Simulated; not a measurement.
# MoSe2 (R3m): one cell under locks on the spin (series 3)

Task: run MoSe2 (R3m) at one cell with the spin set up in several ways. Cell and atoms stay fixed.

Computed with an electronic-structure code (DFT PBEsol+U (U = 2 eV, J = 0.7 eV on Mo d), plane waves, PAW, unless a step's input says otherwise).

2 further runs of the same task are left out: 2 that didn't finish.

## (1) The starting structure

Symmetry: R3m, No. 160, trigonal system. The conventional cell has a = 3.292 Å, b = 3.292 Å, c = 19.392 Å, α = 90.00°, β = 90.00°, γ = 120.00°. Mo (site symmetry 3m) has 6 Se at 2.49 Å as nearest neighbours. Se (site symmetry 3m) is surrounded by 3 Mo at 2.49 Å.

Structure file:

```
Mo Se
1.0
     1.64600    0.95032    6.46400
    -1.64600    0.95032    6.46400
     0.00000   -3.80128   12.92800
Mo Se
2 4
Direct
  0.66670 0.66670 0.33335
  0.66670 0.66670 0.83335
  0.25037 0.25037 0.12518
  0.41670 0.41670 0.20835
  0.25037 0.25037 0.62518
  0.41670 0.41670 0.70835
```

The runs: total moment locked, 4.40 μB per cell; total moment locked at zero, no site moments, 0.00 μB per cell; antiferromagnetic directions held; antiferromagnetic site moments held at first, then free.

An earlier series on this cell reached its lowest free state from «antiferromagnetic start, free», perhaps among other starts (it ended without moments).

## (2) Total moment locked, 4.40 μB per cell

input.yaml

```yaml
crystal:
  lattice:
    - [1.64600053, 0.95031885, 6.46399837]
    - [-1.64600053, 0.95031885, 6.46399837]
    - [0.0, -3.8012754, 12.92799674]
  atoms:
    - { symbol: Mo, position: [0.6667, 0.6667, 0.33335], spin: 2.2 }
    - { symbol: Se, position: [0.2503666667, 0.2503666667, 0.1251833334] }
    - { symbol: Se, position: [0.4167, 0.4167, 0.20835] }
    - { symbol: Mo, position: [0.6667, 0.6667, 0.83335], spin: 2.2 }
    - { symbol: Se, position: [0.2503666667, 0.2503666667, 0.6251833334] }
    - { symbol: Se, position: [0.4167, 0.4167, 0.70835] }
basis:
  ecutwfc: 420
  ecutrho_ratio: 4
kpoints:
  mp_grid: { grid: [7, 7, 4] }
hamiltonian:
  xc: pbesol
  hubbard:
    sites:
      - { site: 0, l: d, u: 2.0, j: 0.7, starting_ns: [{ spin: up, occupation_matrix: s0up }, { spin: down, occupation_matrix: s0down }] }
      - { site: 3, l: d, u: 2.0, j: 0.7, starting_ns: [{ spin: up, occupation_matrix: s3up }, { spin: down, occupation_matrix: s3down }] }
    occupation_matrices:
      s0up:
        matrix:
          - [0.97, 0.0, 0.0, -0.0019, 0.0]
          - [0.0, 0.02003, 0.0, 0.0, -0.0057]
          - [0.0, 0.0, 0.02, 0.0, 0.0]
          - [-0.0019, 0.0, 0.0, 0.02, 0.0]
          - [0.0, -0.0057, 0.0, 0.0, 0.96997]
      s0down:
        matrix:
          - [0.02, 0.0, 0.0, 0.0, 0.0]
          - [0.0, 0.02, 0.0, 0.0, 0.0]
          - [0.0, 0.0, 0.02, 0.0, 0.0]
          - [0.0, 0.0, 0.0, 0.02, 0.0]
          - [0.0, 0.0, 0.0, 0.0, 0.02]
      s3up:
        matrix:
          - [0.97, 0.0, 0.0, -0.0019, 0.0]
          - [0.0, 0.02003, 0.0, 0.0, -0.0057]
          - [0.0, 0.0, 0.02, 0.0, 0.0]
          - [-0.0019, 0.0, 0.0, 0.02, 0.0]
          - [0.0, -0.0057, 0.0, 0.0, 0.96997]
      s3down:
        matrix:
          - [0.02, 0.0, 0.0, 0.0, 0.0]
          - [0.0, 0.02, 0.0, 0.0, 0.0]
          - [0.0, 0.0, 0.02, 0.0, 0.0]
          - [0.0, 0.0, 0.0, 0.02, 0.0]
          - [0.0, 0.0, 0.0, 0.0, 0.02]
    ns_hold: { iters: 8 }
scf:
  occupations: { method: gaussian, width: 0.05 }
  lower_state_search: "off"
  max_iter: 150
output:
  forces: true
  stress: true
  eigenvalues: true
  populations: true
  hubbard: { sites: [{ site: 0, l: d }, { site: 3, l: d }] }
magnetization:
  spin_polarized: true
  initial_magnetization: 4.4
  spin_locking: { lock_magnetization: hard }
```

The typed matrices put 0.97 on the chosen orbitals and 0.02 on the others, and are held for 8 cycles. The lock stays on to the end, so the result is a constrained state.

Run with:

```
> dft run input.yaml --threads 4 --pin off --max-ram 6144MiB --backend cpu --events-out ev --progress --plain --runs-dir out
```

What it wrote:

```text
Warning: output.stress: scf.convergence.dr2_threshold = 1e-7 eV (the SCF's general default) is looser than the 6e-10 eV advised for a printed stress (1e-10 eV for each atom of the cell: 6). What an SCF threshold leaves in a stress goes as its square root, and in the free energy as the threshold itself, and one threshold admits the most on a small cell: of the crystals measured, under no hybrid functional and no lock of the moments, on runs that ended without the residual-converged pass, on stresses that held no estimate of that error, the worst erred by over 100 MPa in a component at 1e-7 eV an atom and by under 5 at 1e-10. Set scf.convergence.dr2_threshold to 6e-10 eV or tighter. The threshold is an SCF's pass mark: one that does not reach it within its budget of iterations ends unconverged, or closes short of it on a stop that the run arms, and scf.convergence.dr2_threshold's page says what that costs each kind of run
Warning: RAYON_NUM_THREADS=4 ignored (pool sized by the plan → 4); use --threads N
basis.fft_grid_basis auto: the FFT boxes are laid along the combinations [[1, -1, 0], [0, 1, 0], [-1, -1, 1]] of the cell's own vectors, 3.292, 6.738 and 5.702 Å long. The dense box has 24×48×40 points. Along the cell's own vectors, as sized, it would have 48×48×96, 4.80 times as many. Of the 4 symmetry operations that the crystal satisfies within crystal.symmetry.tolerance (time reversal apart; of a slab, those that keep its plane) the dense box along the cell's own vectors carries 4, and the one as laid loses 2 of those. basis.fft_grid_basis: typed keeps the cell's own vectors: state it where this run's energies or levels are differenced outside the engine with another run's, or held beside a run that keeps those vectors.
Mo: projections on atomic orbitals take those of the free atom [Ar 3d10] 4s2 4p6 4d5 5s1, of charge +0.00 (hamiltonian.pseudopotentials.projection_atoms); the dataset's partial waves leave at most 6.0e-6 of an orbital's norm unspanned inside its sphere
Se: projections on atomic orbitals take those of the free atom [Ar] 3d10 4s2 4p4, of charge +0.00 (hamiltonian.pseudopotentials.projection_atoms); the dataset's partial waves leave at most 2.3e-6 of an orbital's norm unspanned inside its sphere
Engine: dft, x86_64-unknown-linux-gnu
Pseudopotentials: kind: paw
Pseudopotential: Mo, paw, valence charge 14, recommended cutoff 420 eV (normal), Mo.paw
Pseudopotential: Se, paw, valence charge 16, recommended cutoff 420 eV (normal), Se.paw
Functional definition: PBEsol
  exchange = pbesol_x
  correlation = pbesol_c
Crystal: 6 atoms, lattice volume = 121.334 Å³
Basis set: ecut = 420 eV, 2379 PW (Γ), FFT grids on a1−a2, a2, −a1−a2+a3, exchange–correlation on 48×96×80 points (8 copies of the dense FFT grid, shifted against one another)
Bands: 58, of which v1, the nominal top of the filled ones, is band 46 counted from 1 (45 counted from 0)
Symmetry: 4 space group operations
Space group: R3m (ITA 160), of the structure as read, at distance tolerance 5.0e-5 Å
Magnetic group: BNS 160.65 (UNI 1295), of the structure as read, at distance tolerance 5.0e-5 Å
k-points: 60 of 196 (time reversal used)
Non-local potential: Mo, projectors of the file, l = 0: 3, l = 1: 2, l = 2: 2, l = 3: 1
Non-local potential: Se, projectors of the file, l = 0: 2, l = 1: 2, l = 2: 3, l = 3: 1
PAW form: soft (Blöchl's): semilocal exchange-correlation on the pseudo side does not see the compensation charge
PAW frozen core: Mo, regenerated for the run's functional, and the local potential with it (the file was generated under x = pbe(κ = 0.804, μ = 0.2195149727645171), c = pbe(β = 0.06672455060314922))
PAW frozen core: Se, regenerated for the run's functional, and the local potential with it (the file was generated under x = pbe(κ = 0.804, μ = 0.2195149727645171), c = pbe(β = 0.06672455060314922))
PAW one-centre angular grid: Mo, 590 points (default); XC on 64 Gauss nodes
PAW one-centre angular grid: Se, 590 points (default); XC on 64 Gauss nodes
Initial density: superposition of atomic densities (chi_scale 0.1, normalization cell)
Starting moments: Σ|m| = 4.4 μB on 2 of 6 sites
Initial wavefunctions: pseudopotential atomic-orbital guess
Functional: x = pbesol(κ = 0.804, μ = 0.12345679012345678), c = pbesol(β = 0.046)
SCF iter   1: F=—  HF=-31488.561098 eV  |F-HF|=—  |Δ(HF+E_count)|=         —  Δρ=6.15e-2 (↑6.15e-2 ↓3.10e-2)  dr2=8.77e0  dr2_m=1.30e0  M=4.400 μB ∫|m|=4.413 μB  β_m=0.30  ethr=3.10e-3  ⟨swp⟩=6.6  Hψ=25293  notcnv=0  defer=4
preconditioner: auto → Kerker (q_TF=auto, 2.605 Å⁻¹)  [metal: Δε(μ)=0.012 eV  Ē_g=9.792 eV  σ=0.050 eV  W_gap=0.13  n_scr=40 (ndim 8)  ℏωp=20.2 eV  f_vac=0.029  D(μ)=3.42/eV (n_scr^D=22)]
spin=Collinear: Kerker preconditioning applied to the charge; magnetization (m = ρ↑ − ρ↓) channel mixes plain (no charge-response kernel on spin).
SCF iter   2: F=—  HF=-31487.508751 eV  |F-HF|=—  |Δ(HF+E_count)|=    1.05e0  Δρ=3.78e-2 (↑3.78e-2 ↓2.30e-2)  dr2=2.53e0  dr2_m=6.23e-1  M=4.400 μB ∫|m|=4.415 μB  β_m=0.51  ethr=3.10e-3  ⟨swp⟩=2.0  Hψ=9434  notcnv=0  defer=445
SCF iter   3: F=—  HF=-31487.247048 eV  |F-HF|=—  |Δ(HF+E_count)|=   2.62e-1  Δρ=9.73e-3 (↑6.62e-3 ↓9.73e-3)  dr2=3.49e-1  dr2_m=4.34e-2  M=4.400 μB ∫|m|=4.419 μB  β_m=0.72  ethr=2.75e-3  ⟨swp⟩=2.0  Hψ=9784  notcnv=0  defer=445
SCF iter   4: F=—  HF=-31487.236697 eV  |F-HF|=—  |Δ(HF+E_count)|=   1.04e-2  Δρ=3.16e-3 (↑3.16e-3 ↓2.16e-3)  dr2=5.35e-2  dr2_m=2.25e-3  M=4.400 μB ∫|m|=4.420 μB  β_m=0.67  ethr=3.80e-4  ⟨swp⟩=2.5  Hψ=11467  notcnv=0  defer=445
SCF iter   5: F=—  HF=-31487.220542 eV  |F-HF|=—  |Δ(HF+E_count)|=   1.62e-2  Δρ=1.22e-3 (↑1.13e-3 ↓1.22e-3)  dr2=1.58e-2  dr2_m=2.42e-4  M=4.400 μB ∫|m|=4.421 μB  β_m=0.83  ethr=5.81e-5  ⟨swp⟩=2.0  Hψ=12790  notcnv=0  defer=445
SCF iter   6: F=—  HF=-31487.219257 eV  |F-HF|=—  |Δ(HF+E_count)|=   1.29e-3  Δρ=1.32e-3 (↑1.32e-3 ↓8.13e-4)  dr2=1.43e-2  dr2_m=1.40e-4  M=4.400 μB ∫|m|=4.421 μB  β_m=0.81  ethr=1.72e-5  ⟨swp⟩=2.0  Hψ=10305  notcnv=0  defer=445
SCF iter   7: F=—  HF=-31487.217689 eV  |F-HF|=—  |Δ(HF+E_count)|=   1.57e-3  Δρ=2.10e-4 (↑2.03e-4 ↓2.10e-4)  dr2=3.13e-4  dr2_m=5.85e-6  M=4.400 μB ∫|m|=4.421 μB  β_m=0.91  ethr=1.56e-5  ⟨swp⟩=1.8  Hψ=7176  notcnv=0  defer=445
SCF iter   8: F=—  HF=-31487.217783 eV  |F-HF|=—  |Δ(HF+E_count)|=   9.36e-5  Δρ=5.90e-5 (↑5.90e-5 ↓5.16e-5)  dr2=2.32e-5  dr2_m=3.35e-7  M=4.400 μB ∫|m|=4.420 μB  β_m=0.95  ethr=3.40e-7  ⟨swp⟩=2.0  Hψ=8717  notcnv=0  defer=445
SCF iter   9: F=—  HF=-31487.217790 eV  |F-HF|=—  |Δ(HF+E_count)|=   7.59e-6  Δρ=1.56e-5 (↑1.56e-5 ↓1.56e-5)  dr2=1.47e-6  dr2_m=9.64e-9  M=4.400 μB ∫|m|=4.420 μB  β_m=0.95  ethr=2.52e-8  ⟨swp⟩=2.0  Hψ=11841  notcnv=0  defer=445
Mixer restart at iter 9: flushing history
[... 1 line left out ...]
SCF iter  11: F=—  HF=-31489.258727 eV  |F-HF|=—  |Δ(HF+E_count)|=    2.04e0  Δρ=1.13e-2 (↑1.13e-2 ↓5.92e-3)  dr2=7.56e-1  dr2_m=1.84e-2  M=4.400 μB ∫|m|=4.419 μB  β_m=0.19  ethr=1.60e-9  ⟨swp⟩=5.7  Hψ=20759  notcnv=0  defer=445
SCF iter  12: F=—  HF=-31489.232951 eV  |F-HF|=—  |Δ(HF+E_count)|=   2.58e-2  Δρ=8.92e-3 (↑8.92e-3 ↓3.84e-3)  dr2=3.92e-1  dr2_m=1.47e-2  M=4.400 μB ∫|m|=4.418 μB  β_m=0.39  ethr=1.60e-9  ⟨swp⟩=5.0  Hψ=23967  notcnv=0  defer=450
SCF iter  13: F=—  HF=-31489.220212 eV  |F-HF|=—  |Δ(HF+E_count)|=   1.27e-2  Δρ=5.10e-3 (↑5.10e-3 ↓1.32e-3)  dr2=8.48e-2  dr2_m=6.73e-3  M=4.400 μB ∫|m|=4.417 μB  β_m=0.40  ethr=1.60e-9  ⟨swp⟩=5.2  Hψ=23163  notcnv=0  defer=450
SCF iter  14: F=—  HF=-31489.246510 eV  |F-HF|=—  |Δ(HF+E_count)|=   2.63e-2  Δρ=2.57e-3 (↑2.57e-3 ↓9.10e-4)  dr2=5.38e-3  dr2_m=2.44e-3  M=4.400 μB ∫|m|=4.416 μB  β_m=0.67  ethr=1.60e-9  ⟨swp⟩=5.1  Hψ=24230  notcnv=0  defer=450
SCF iter  15: F=—  HF=-31489.269592 eV  |F-HF|=—  |Δ(HF+E_count)|=   2.31e-2  Δρ=9.96e-4 (↑9.96e-4 ↓2.65e-4)  dr2=2.56e-3  dr2_m=2.08e-4  M=4.400 μB ∫|m|=4.417 μB  β_m=0.70  ethr=1.60e-9  ⟨swp⟩=5.2  Hψ=24953  notcnv=0  defer=450
SCF iter  16: F=—  HF=-31489.269531 eV  |F-HF|=—  |Δ(HF+E_count)|=   6.10e-5  Δρ=2.69e-4 (↑2.69e-4 ↓1.24e-4)  dr2=1.45e-4  dr2_m=2.17e-5  M=4.400 μB ∫|m|=4.417 μB  β_m=0.85  ethr=1.60e-9  ⟨swp⟩=3.9  Hψ=19091  notcnv=0  defer=450
SCF iter  17: F=—  HF=-31489.269579 eV  |F-HF|=—  |Δ(HF+E_count)|=   4.73e-5  Δρ=9.08e-5 (↑9.08e-5 ↓5.83e-5)  dr2=3.13e-5  dr2_m=2.77e-6  M=4.400 μB ∫|m|=4.417 μB  β_m=0.92  ethr=1.60e-9  ⟨swp⟩=3.0  Hψ=14586  notcnv=0  defer=450
SCF iter  18: F=—  HF=-31489.269586 eV  |F-HF|=—  |Δ(HF+E_count)|=   7.63e-6  Δρ=2.10e-5 (↑1.94e-5 ↓2.10e-5)  dr2=1.01e-5  dr2_m=3.57e-8  M=4.400 μB ∫|m|=4.417 μB  β_m=0.96  ethr=1.60e-9  ⟨swp⟩=2.8  Hψ=12500  notcnv=0  defer=450
SCF iter  19: F=—  HF=-31489.269586 eV  |F-HF|=—  |Δ(HF+E_count)|=   1.71e-7  Δρ=9.27e-6 (↑9.27e-6 ↓6.25e-6)  dr2=7.87e-7  dr2_m=2.27e-8  M=4.400 μB ∫|m|=4.417 μB  β_m=0.98  ethr=1.60e-9  ⟨swp⟩=2.0  Hψ=8688  notcnv=0  defer=450
SCF iter  20: F=-31489.269586 eV  HF=-31489.269586 eV  |F-HF|=1.93e-8  |Δ(HF+E_count)|=   8.35e-9  Δρ=2.49e-6 (↑2.49e-6 ↓2.05e-6)  dr2=4.10e-8  dr2_m=1.49e-9  M=4.400 μB ∫|m|=4.417 μB  ethr=1.09e-10  ⟨swp⟩=9.8  Hψ=29711  notcnv=0
WARN: hamiltonian.hubbard: on 2 of 4 specified blocks the occupation matrix of this SCF's result fails the test of the specified filling. At site 0 ↑ (sites count from 0 in the list of atoms of the cell that this SCF solves) the least filled combination of the orbitals specified full has occupation 0.798, and the fullest combination of the orbitals specified empty has occupation 0.795; the filling counts as kept where the first is at least 0.75 and exceeds the second by more than 0.25. The same holds at site 3 ↑. The state of this SCF's result may not hold the specified filling, though these bounds can also misjudge a state that does. This warning does not say which state is lower in energy, or whether the specified filling is a self-consistent state at all; see hamiltonian.hubbard.sites[].starting_ns, Limitations, and scf.initial_density.shell_occupations in the input reference
SCF 1 converged in 20 iterations: F = -31489.269586 eV  dr2 = 4.10e-8
SCF converged after 20 iterations
Stability checked in part: among states of this total moment the steps that led to this state did not find it unstable. No probe was made; neither looks for a lower state of another moment (fixed_total_moment; see scf.lower_state_search)
Magnetization: 4.4000 μB (48.2000 up, 43.8000 down)
Absolute magnetization: 4.4113 μB (∫|ρ↑−ρ↓|, with the PAW one-centre terms)
Spin contamination: 0.0633 ħ² per cell (⟨S²⟩ above its minimum at these occupations)
Per-site moments (μB) at R_I (Å): [(1.3839018448860838, 1.0273675417130392), (0.06674931066151793, 1.0273675417130392), (0.06910714964447039, 1.0290927069690523), (1.3839018448860838, 1.0273675417130392), (0.06674931066151775, 1.0273675417130392), (0.06910714964447039, 1.0290927069690523)]
Free energy (F): -31489.269586 eV
Harris-Foulkes:  -31489.269586 eV  (|F-HF|=1.93e-8)
Internal energy: -31489.264549 eV  (E = F + TS)
E sigma→0 (E₀):  -31489.267068 eV
Entropy (-TS):   -0.005037 eV (-0.839 meV/atom)
Fermi energy:    12.358902 (↑ 13.430810, ↓ 11.286993) eV
--- Per-component energies (eV) ---
  E_band       = -1637.416259
  E_kinetic    = 1373.617980
  E_local      = -12223.299458  (includes V_loc(G=0)·N_el)
  E_nonlocal   = -2074.701503
  E_hartree    = 5783.698751
  E_xc         = -783.321584
  E_vxc        = -856.080140  (∫ρ·V_xc dr)
  E_hubbard    = 2.263959  (on-site DFT+U / exact-exchange correction)
  E_vhub       = -2.221682  (the Hubbard potential's part of the band-sum identity)
  E_paw        = -13761.612563  (= ΣΔE_a)
  E_vpaw       = 577.887256  (= ΣTr[D̂ρ^β])
  E_aug_tail   = -0.002300  (compensation charges beyond the density's cutoff)
  E_ewald      = -9810.360232
  E_core_change = 4.452400  (= ΣΔE_core)
  E_smearing   = -0.005037  (= −TS)
  E_closure    = -0.000000  (closes the sum)
  Σ components = -31489.269586   (vs F -31489.269586, Δ=0.00e0)
--- DFT+U+J on-site energies (Liechtenstein; fll double counting; per corrected site; eV) ---
  site 0 (l=d): U=2.0000  J=0.7000  Tr N=5.1920  E_int=19.391081  E_dc=18.259101  E_U=1.131979
  site 3 (l=d): U=2.0000  J=0.7000  Tr N=5.1920  E_int=19.391081  E_dc=18.259101  E_U=1.131979
--- Specified on-site occupations, and those of the state reported ---
  electrons in the specified blocks: 4.2000 specified, 10.3840 found
  site 3 (l=d) ↑: largest change of an orbital's occupation 0.7749; electrons 2.0000 specified, 3.5262 found; spectral distance 1.0489
  site 0 (l=d) ↑: largest change of an orbital's occupation 0.7749; electrons 2.0000 specified, 3.5262 found; spectral distance 1.0489
  site 0 (l=d) ↓: largest change of an orbital's occupation 0.4539; electrons 0.1000 specified, 1.6658 found; spectral distance 0.7501
  site 3 (l=d) ↓: largest change of an orbital's occupation 0.4539; electrons 0.1000 specified, 1.6658 found; spectral distance 0.7501
--- Forces (eV/Å), atoms counted from 1 ---
  atom   1  Mo    -0.00000000     0.02962524     0.08522724
  atom   2  Se     0.00000000    -0.00949571    -1.36074062
  atom   3  Se     0.00000000    -0.02014741     1.27552603
  atom   4  Mo    -0.00000000     0.02962524     0.08522724
  atom   5  Se     0.00000000    -0.00949571    -1.36074062
  atom   6  Se     0.00000000    -0.02014741     1.27552603
  max |Σ_I F_I| component: 3.58e-5 eV/Å
--- Stress (GPa, compression-positive) ---
       15.983344       0.000000       0.000000
        0.000000      15.584135       0.032579
        0.000000       0.032574      10.205540
  P = ⅓ Tr σ = 13.9243 GPa (139.243 kbar)
--- Band table (eV; the first three rows and the last of 120) ---
  k-point 0 ↑: bands = ["-48.9496", "-48.9244", "-35.4982", "-35.4979", "-35.4973", "-35.4967", "-35.4963", "-35.4961", "-35.4932", "-35.4923", "-35.4821", "-35.4820", "-35.4815", "-35.4805", "-35.4804", "-35.4804", "-35.4793", "-35.4791", "-35.4745", "-35.4722", "-35.4707", "-35.4685", "-23.3669", "-23.2244", "-23.1593", "-23.1435", "-23.0796", "-23.0781", "-2.7873", "-1.2671", "-0.8952", "-0.4933", "5.2050", "5.6324", "6.8965", "7.2459", "8.7676", "8.7723", "8.7857", "10.1740", "10.2736", "10.3145", "10.4725", "10.4763", "10.9960", "11.4102", "12.9823", "13.1530", "14.7093", "14.7100", "14.9485", "14.9506", "15.6883", "15.9161", "17.0321", "17.0602", "18.7492", "19.1605"]
[... 3 lines left out ...]
Occupation matrices written to <dir>
--- Löwdin populations: 6 sites ---
  site symbol       q [e]    m [muB]
     0     Mo     13.6812     1.9074
     1     Se     16.0721     0.1250
     2     Se     16.0718     0.1290
     3     Mo     13.6812     1.9074
     4     Se     16.0721     0.1250
     5     Se     16.0718     0.1290
  spilling = 0.003805 (of n_electrons = 92.000000)
--- Occupation matrices: 2 shells (run DFT+U table (all-electron-ortho-atomic); ε = 4.99e-3) ---
  Mo0 d_4D: site group C3v (3m); on the run's cell Cs (m)
  Mo0 d_4D up     Tr n = 3.5262  λ = 0.504 0.504 0.795 0.798 0.925  [2× yz 0.50 E(1.00)/A'(0.50) | 2× xy 0.50 E(1.00)/A'(0.50) | z2 1.00 A1(1.00)/A'(1.00)]
  Mo0 d_4D dn     Tr n = 1.6658  λ = 0.174 0.271 0.273 0.474 0.474  [z2 1.00 A1(1.00)/A'(1.00) | 2× xy 0.50 E(1.00)/A'(0.50) | 2× xz 0.50 E(1.00)/A'(0.50)]
  specified occupation → Mo0 d_4D up: matrix, ‖Δ‖_F = 1.0489, Tr Δ = -1.5262, displaced = 0.9796, d_λ = 1.0489; orbital distance = 0.7073
  specified occupation → Mo0 d_4D dn: matrix, ‖Δ‖_F = 0.7501, Tr Δ = -1.5658, displaced = 0.7829, d_λ = 0.7501; orbital distance = 0.0000
  Mo3 d_4D: site group C3v (3m); on the run's cell Cs (m)
  Mo3 d_4D up     Tr n = 3.5262  λ = 0.504 0.504 0.795 0.798 0.925  [2× yz 0.50 E(1.00)/A'(0.50) | 2× xy 0.50 E(1.00)/A'(0.50) | z2 1.00 A1(1.00)/A'(1.00)]
  Mo3 d_4D dn     Tr n = 1.6658  λ = 0.174 0.271 0.273 0.474 0.474  [z2 1.00 A1(1.00)/A'(1.00) | 2× xy 0.50 E(1.00)/A'(0.50) | 2× xz 0.50 E(1.00)/A'(0.50)]
  specified occupation → Mo3 d_4D up: matrix, ‖Δ‖_F = 1.0489, Tr Δ = -1.5262, displaced = 0.9796, d_λ = 1.0489; orbital distance = 0.7073
  specified occupation → Mo3 d_4D dn: matrix, ‖Δ‖_F = 0.7501, Tr Δ = -1.5658, displaced = 0.7829, d_λ = 0.7501; orbital distance = 0.0000
  Tr n, λ and their labels are of the run-group-symmetrised matrices; stabiliser: 4 of 8 elements of G0×{1,Θ} (closed), max defect 9.0e-16 at τ = 1.1e-3
```

It took 37 s on 4 threads of Intel Xeon at 2.60GHz (Ice Lake), shared host; peak memory 1 GiB.

Result: no gap, pressure 13.9 GPa, moments in spheres Mo 1.38; Se 0.07 μB, largest force component 1.36 eV/Å, 4 symmetry operations imposed. The program reports that the typed filling wasn't kept.

How the shells are filled (orbitals counted by the eigenvalues of the occupation matrices):

```
         shell  channel  electrons  over 0.8  0.2 to 0.8  under 0.2
Mo 4d (atom 1)       up       3.53         1           4          0
Mo 4d (atom 1)     down       1.67         0           4          1
```

[end of part 1 of 2]
